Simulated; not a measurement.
## BaCrO₄: 135Ba nuclear quadrupole resonance

Cell: a Materials Project structure (computed, not necessarily an observed phase).

Space group Pnma (No. 62); a = 9.1531, b = 5.5365, c = 7.3643 Å.

```csv
site,Wyckoff,site symmetry,x,y,z
Ba,4c,.m.,0.6839,0.2500,0.3451
Cr,4c,.m.,0.0573,0.2500,0.6943
O9,8d,1,0.9183,0.5083,0.1774
O17,4c,.m.,0.3895,0.2500,0.8832
O21,4c,.m.,0.6804,0.2500,0.9676
```

One atom of each set is listed.

Level of theory: DFT, PBE, plane waves and PAW, scalar-relativistic, 420 eV cutoff, Γ-centred 3×4×3 k-points, Fermi–Dirac smearing 0.02 eV.

135Ba: I = 3/2, Q = 153.0 mb (year-2017 value). Static lattice, zero field.

Q: Predict the zero-field 135Ba lines of each site.

A: For I = 3/2 there is one line, ν = (|C_Q|/2)(1 + η²/3)^½.

```json
{"site": "Ba", "atoms": "4", "V_zz (10²¹ V/m²)": "8.18", "C_Q (MHz)": "30.2", "η": "0.48", "line frequencies (MHz)": "15.7"}
```

Q: And for Ba-137 (I = 3/2, Q = 236.0 mb) on Ba?

A: C_Q scales with Q to 46.7 MHz, with lines at 24.2 MHz.

Without spin–orbit coupling (the program notes it for Ba) the gradients can shift by some per cent, and by up to a factor of two, as the program warns.

The run took 30 s of wall time (30 s of CPU time) and 0.93 GiB at its peak, on 1 thread of Intel Xeon 6975P-C (Granite Rapids) (x86_64; 24 cores open to the job, memory cap 2.5 GiB, no GPU), a shared host with a load of 0.5 a core.
